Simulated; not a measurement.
Crystal: Sn2Ir.

```xyz
3
Lattice="0.0000 3.1690 3.1690 3.1690 0.0000 3.1690 3.1690 3.1690 0.0000" Properties=species:S:1:pos:R:3 pbc="T T T"
Ir    0.0000    0.0000    0.0000
Sn    4.7535    4.7535    4.7535
Sn    1.5845    1.5845    1.5845
```

Base run:

- Program: an electronic-structure code
- Functional: BLYP
- Potentials or basis: built-in PAW
- Cutoff: 420 eV (not typed: the program's choice for these potentials)
- k mesh: 7 × 7 × 7
- Occupations: fermi-dirac, width 0.05 eV
- Spin: no spin polarisation

Its results: band gap on the k mesh none (metal or under the smearing width); pressure 12.7 GPa.

Question: The run is repeated on the same cell with these changes: functional from BLYP to revPBE. What comes out?

Answer: Band gap on the k mesh none (metal or under the smearing width); pressure 7.0 GPa.

Caveats: spin-orbit coupling is left out, which moves the levels of the heavy elements; the PAW data sets come from PBE, with cores solved anew for the run's functional, which leaves a small shift of forces and pressure.

Wall times with 3 atoms in the input: BLYP band structure, 5.7 s; revPBE band structure, 8.6 s. They ran on one thread of Intel Xeon at 2.3 GHz. This isn't a like-for-like benchmark. The hosts were shared, and the program was a development build.
